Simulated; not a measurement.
Ba₃MgNb₂O₉: which input changes reach the field gradients?

Cell: an entry of the Crystallography Open Database (COD), taken as it stands.

Space group P-3m1 (No. 164); a = 5.7754, c = 7.0876 Å, γ = 120.00°.

| site | Wyckoff | site symmetry | x | y | z |
| --- | --- | --- | --- | --- | --- |
| Ba1 | 2d | 3m. | 0.3333 | 0.6667 | 0.6681 |
| Ba3 | 1a | -3m. | 0.0000 | 0.0000 | 0.0000 |
| Mg | 1b | -3m. | 0.0000 | 0.0000 | 0.5000 |
| Nb | 2d | 3m. | 0.3333 | 0.6667 | 0.1792 |
| O7 | 3e | .2/m. | 0.5000 | 0.0000 | 0.0000 |
| O10 | 6i | .m. | 0.1706 | 0.3412 | 0.3257 |

One atom of each set is listed.

Reference run. Computed with an electronic-structure code: DFT, PBE, plane waves and PAW, scalar-relativistic, 420 eV cutoff, Γ-centred 5×5×3 k-points, Fermi–Dirac smearing 0.02 eV.

It gives V_zz (10²¹ V/m²) O7 1.71 (η 0.04), Nb 1.19 (η 0.00), Ba3 -0.55 (η 0.00), among others. Each of these runs changes the input as listed (caps on SCF iterations aside):

A. scf.occupations: {method: fermi_dirac, width: 0.02} → {method: fixed}
B. kpoints.mp_grid.grid: [5, 5, 3] → [4, 4, 2]; hamiltonian.hubbard: not typed → {sites: [{species: Nb, l: d, u_eff: 3.0}], double_counting: amf}; crystal.symmetry: not typed → {detect: false}

(1) Which of these changes matter for the gradients?

Results:

(1) 

| run | O7 V_zz (η) | Nb V_zz (η) | Ba3 V_zz (η) | largest change of a gradient tensor, all atoms | note |
| --- | --- | --- | --- | --- | --- |
| A | 1.71 (0.04) | 1.19 (0.00) | -0.55 (0.00) | 0.00 | converged |
| B | 1.83 (0.06) | 1.21 (0.00) | -0.58 (0.00) | 0.17 | converged; mesh coarser than the reference's |

Run B moves them most, on O7 (V_zz from 1.71 to 1.83); against its own size the tensor moves most on O10 among sites above 0.3 (by 0.15, V_zz from -0.56 to -0.47). Run A holds fixed occupations, which suit only a cell with a gap, which doesn't reach the result here.

Run B changes kpoints.mp_grid.grid, hamiltonian.hubbard together, so the table can't tell their shares apart.

On the reference run: The values hang on the deposited positions: relaxing the atoms moves V_zz on Ba1 from 0.46 to 0.25, on Ba3 from -0.55 to -0.17, on Nb from 1.19 to 0.96. Without spin–orbit coupling (the program notes it for Ba and Nb) the gradients can shift by some per cent, and by up to a factor of two, as the program warns.

Run times: 4 timed runs behind this (inputs of 15 atoms) needed 10 to 29 s of wall time each, on one thread of Intel Xeon 6975P-C (Granite Rapids). Launch command: `dft run input.yaml --threads 1 --pin off --max-ram 2560MiB --backend cpu --events-out ev --progress --plain --runs-dir out`. The hosts were shared, and the program was a development build.
